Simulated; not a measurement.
Crystal: SrMn2P2.

```xyz
5
Lattice="3.8517 0.0000 0.0000 -1.9259 3.3357 0.0000 0.0000 0.0000 7.1257" Properties=species:S:1:pos:R:3 pbc="T T T"
Sr    0.0000    0.0000    0.0000
Mn    0.0000    2.2238    4.3626
Mn    1.9259    1.1119    2.7632
P     0.0000    2.2238    2.0954
P     1.9259    1.1119    5.0304
```

The cell is a database's computed one.

- Program: an electronic-structure code
- Task: relaxation of cell and atoms
- Functional: revPBE
- Dispersion: D3(BJ)
- Potentials or basis: built-in PAW
- Cutoff: 420 eV (not typed: the program's choice for these potentials)
- k mesh: 8 × 8 × 4
- Occupations: fermi-dirac, width 0.05 eV
- Spin: collinear spin, ferromagnetic start
- Starting moments: [0.0, 4.0, 4.0, 0.0, 0.0] μB

At the start: volume 18.31 Å³/atom.

Question: How do energy, volume and symmetry change on relaxing?

Answer: It ends after 5 steps and the volume is 17.30 Å³/atom (-5.5 %); space group P-3m1 (No. 164, to 0.05 Å); moment 3.86 μB per cell.

The path:
| step | energy change (eV) | largest force (eV/Å) | volume (Å³) |
| --- | --- | --- | --- |
| 1 | 0.0000 | 0.0468 | 91.55 |
| 2 | -0.0509 | 0.3355 | 86.83 |
| 3 | -0.0733 | 0.0226 | 86.56 |
| 4 | -0.0734 | 0.0035 | 86.50 |
| 5 | -0.0726 | 0.0038 | 86.50 |

Final structure:
```
Sr Mn P
1.0
     3.76822    0.00000    0.00000
    -1.88411    3.26337    0.00000
     0.00000    0.00000    7.03430
Sr Mn P
1 2 2
Direct
  0.00000 0.00000 0.00000
  0.33333 0.66667 0.61130
  0.66667 0.33333 0.38870
  0.33333 0.66667 0.29164
  0.66667 0.33333 0.70836
```

Caveat: the plane-wave basis is chosen anew once the cell has moved, so the energies of steps on either side of that aren't comparable; only a ferromagnetic start was run, and an antiferromagnetic order may lie lower in energy; pairwise dispersion overbinds metals, which lowers pressure and volume; the PAW data sets come from PBE, with cores solved anew for the run's functional, which leaves a small shift of forces and pressure.

Time and hardware: the revPBE+D3(BJ) cell relaxation behind this (5 atoms in its input) needed 41 s on 2 threads of Intel Xeon Platinum 8259CL (Skylake/Cascade Lake), with a peak memory of 0.58 GiB. The command was `dft run input.yaml --threads 2 --pin off --max-ram 5120MiB --backend cpu --events-out ev --progress --plain --runs-dir out`. The host was shared, and the program was a development build.
